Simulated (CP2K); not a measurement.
Crystal: TiSi.

```xyz
2
Lattice="3.7989 0.0000 0.0000 0.0000 2.8003 0.0000 0.0000 0.4690 2.7607" Properties=species:S:1:pos:R:3 pbc="T T T"
Ti    0.0000    0.1466    0.1238
Si    1.8995    1.8199    1.5368
```

The cell comes from a database or a generator and needn't be the stable form of this composition.

* Program: CP2K 2026.2
* Task: single point
* Functional: PBE
* Potentials or basis: POTENTIAL_UZH Ti GTH-PBE-q12, Si GTH-PBE-q4; TZVP-MOLOPT-PBE-GTH basis
* Density cutoff: 6123 eV
* k mesh: 7 × 10 × 10
* Occupations: fermi-dirac, width 0.05 eV
* Spin: no spin polarisation

On this cell: pressure -0.3 GPa; largest force 0.074 eV/Å; band gap on the k mesh none (metal or under the smearing width).

The same run follows on a disturbed copy (atoms moved at random, drawn with an rms of 0.05 Å):

```
Ti Si
1.0
     3.79895    0.00000    0.00000
     0.00000    2.80027    0.00000
     0.00000    0.46896    2.76073
Ti Si
1 1
Direct
  0.00184 0.04529 0.05944
  0.50296 0.55585 0.56563
```

**Question.** What does the disturbed cell give?

**Answer.** The energy (extrapolated to zero smearing) moves by -0.4 meV/atom; pressure -0.3 GPa; largest force 0.101 eV/Å; band gap on the k mesh none (metal or under the smearing width).

Forces in eV/Å, atoms in the order of the input:
```
Ti   0.037  0.082 -0.046
Si  -0.037 -0.058  0.017
```

Stress tensor (GPa, compression positive):
```
 0.43  0.01  0.00
 0.01 -0.77 -0.81
 0.00 -0.81 -0.47
```

The forces don't sum to zero, so they hold noise of the program's grid.

Caveats: the basis of atomic orbitals isn't converged, which shifts pressures, moduli and gaps.

Timing: of two timed runs behind this (PBE single point; inputs of 2 atoms), the shorter needed 63 s of wall time and the longer 1.9 min, on one thread of Arm Neoverse V2 or Intel Xeon 6975P-C (Granite Rapids). Launch command: `OMP_NUM_THREADS=1 cp2k.psmp -i tisi_scf.inp -o tisi_scf.out`. The hosts were shared with other jobs, which can slow a run.
